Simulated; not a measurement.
**LuCuS2 (P3m1): exact exchange against the cheap answer**

An exercise on one series of results from a longer session: the logs are not shown, and one member is left open.

Method: DFT at several levels, plane waves, PAW.

2 further runs of the same task are left out: 2 set aside as unsound or not needed.

## The structure to begin with

It takes space group P3m1 (No. 156, trigonal). The conventional cell has a = 3.835 Å, b = 3.835 Å, c = 6.050 Å, α = 90.00°, β = 90.00°, γ = 120.00°. Cu (site symmetry 3m) has 4 S at 2.28 to 2.34 Å as nearest neighbours. Around Lu (site symmetry 3m) lie 6 S at 2.62 to 2.74 Å. S (site symmetry 3m) has 1 Cu at 2.28 Å and 3 Lu at 2.62 Å as nearest neighbours. Around S (site symmetry 3m) lie 3 Cu at 2.34 Å and 3 Lu at 2.74 Å.

Coordinates:

```xyz
4
Lattice="3.8349 0.0000 0.0000 -1.9175 3.3211 0.0000 0.0000 0.0000 6.0501" Properties=species:S:1:pos:R:3 pbc="T T T"
Cu    1.9175    1.1070    2.3897
Lu    0.0000    2.2141    0.0232
S     1.9175    1.1070    4.6716
S     0.0000    0.0000    1.6457
```

At PBE, an earlier run found 1.90 GPa for this cell of 19.264 Å³/atom (8×8×4 mesh), gap on the mesh 1.33 eV.

All runs below keep this geometry.

Levels to run, all on a 4×4×2 mesh: PBE; PBE0 form (fraction 1/ε∞); PBE0 form (fraction 0.2); HISS; HSE06. Hardware: 4 threads of Intel Xeon 6975P-C (Granite Rapids), shared host.

Set-up of the first run:

Input file input.yaml:

```yaml
crystal:
  lattice:
    - [3.8349147918, -1.0e-10, 0.0]
    - [-1.9174573958, 3.3211336311, 0.0]
    - [0.0, 0.0, 6.0501177622]
  atoms:
    - { symbol: Cu, position: [0.6666666667, 0.3333333333, 0.3949888466] }
    - { symbol: Lu, position: [0.3333333333, 0.6666666667, 0.003837507] }
    - { symbol: S, position: [0.6666666667, 0.3333333333, 0.7721563119] }
    - { symbol: S, position: [0.0, 0.0, 0.2720173345] }
basis:
  ecutwfc: 420
  ecutrho_ratio: 4
kpoints:
  mp_grid: { grid: [4, 4, 2] }
hamiltonian:
  xc: pbe
scf:
  occupations: { method: gaussian, width: 0.05 }
output:
  forces: true
  stress: true
  eigenvalues: true
  populations: true
  hubbard: { sites: [{ species: Lu, l: f }] }
  write_density: true
  write_potential: true
  elf: true
  volumetric_format: npy
```

Command:

```sh
$ dft run input.yaml --threads 4 --pin off --max-ram 6144MiB --backend cpu --events-out ev --progress --plain --runs-dir out
```

Among the steps run: PBE; PBE0 form (fraction 1/ε∞); PBE0 form (fraction 0.2); HISS; HSE06.

One table of the session follows, with a row left open; its other results are not shown here.

It belongs to the step «The sweep». 

| level | gap on the mesh (eV) | pressure (GPa) |
| --- | --- | --- |
| PBE | 1.33 | 2.0 |
| PBE0 form (fraction 1/ε∞) | 2.12 | 2.1 |
| PBE0 form (fraction 0.2) | 2.73 | 2.2 |
| HISS | ? | ? |
| HSE06 | 2.39 | 2.4 |

Estimate the missing values for HISS.

**Answer.** gap on the mesh (eV): 2.82; pressure (GPa): 2.0. In the column «gap on the mesh (eV)» it is the highest.

Against 1.33 eV at PBE, the runs with exact exchange give 2.12 (PBE0 form (fraction 1/ε∞)) to 2.82 eV (HISS). Gaps are over this coarse mesh alone, and total energies of different levels can't be compared. The program warned that the SCF threshold is loose for the stress of this hybrid run.

Caveats from the session: Warnings in the runs' records: stress exchange threshold loose, stress scf threshold loose.

Cost: 6 timed runs behind this (inputs of 4 atoms) needed 0.68 to 40 s of wall time each (median 8.8 s), on 4 threads of Intel Xeon 6975P-C (Granite Rapids). For example: PBE single point, 0.68 s; PBE fixed-volume relaxation, 7.3 s; HSE06 single point, 9 s; HISS single point, 13 s. The times give a sense of scale, and aren't a controlled comparison. The machines were shared, so the times are rough. The program was a development build.
